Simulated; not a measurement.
SiO2:

```
Si O
1.0
     4.91656    0.00000    0.00000
    -2.45828    4.25786    0.00000
     0.00000    0.00000    5.43163
Si O
3 6
Direct
  0.46880 0.00000 0.66667
  0.53120 0.53120 0.00000
  0.00000 0.46880 0.33333
  0.73144 0.14454 0.45218
  0.85546 0.58690 0.11885
  0.41310 0.26856 0.78551
  0.26856 0.41310 0.21449
  0.58690 0.85546 0.88115
  0.14454 0.73144 0.54782
```

The cell comes from a database or a generator and needn't be the stable form of this composition.

Base run:

```yaml
Program: an electronic-structure code
Functional: PBE
Potentials_or_basis: JTH PAW
Cutoff: "1380 eV (not typed: the program's choice for these potentials)"
k_mesh: 6 × 6 × 5
Occupations: fermi-dirac, width 0.05 eV
Spin: no spin polarisation
```

Its results: band gap on the k mesh 5.93 eV, indirect (least direct gap 6.24 eV); pressure 3.7 GPa; largest force 0.142 eV/Å.

**Question.** The run is repeated on the same cell with these changes: potentials or basis from JTH PAW to NC; cutoff from 1380 eV (not typed: the program's choice for these potentials) to 1240 eV (not typed: the program's choice for these potentials). What comes out?

**Answer.** Band gap on the k mesh 5.96 eV, indirect (least direct gap 6.26 eV); pressure 5.7 GPa; largest force 0.280 eV/Å.

Caveats: odd divisions of the mesh miss points on the zone boundary, where band edges often lie, so the gap on the mesh can be too wide.

A k mesh can miss the band edges.

Run times: of two timed runs behind this (PBE single point; inputs of 9 atoms), the shorter took 10 s of wall time and the longer 20 s, on 4 threads of Arm Neoverse V2. Launch command: `dft run input.yaml --threads 4 --pin off --max-ram 11264MiB --backend cpu --events-out ev --progress --plain --runs-dir out`. The hosts were shared with other jobs. The program was a development build.
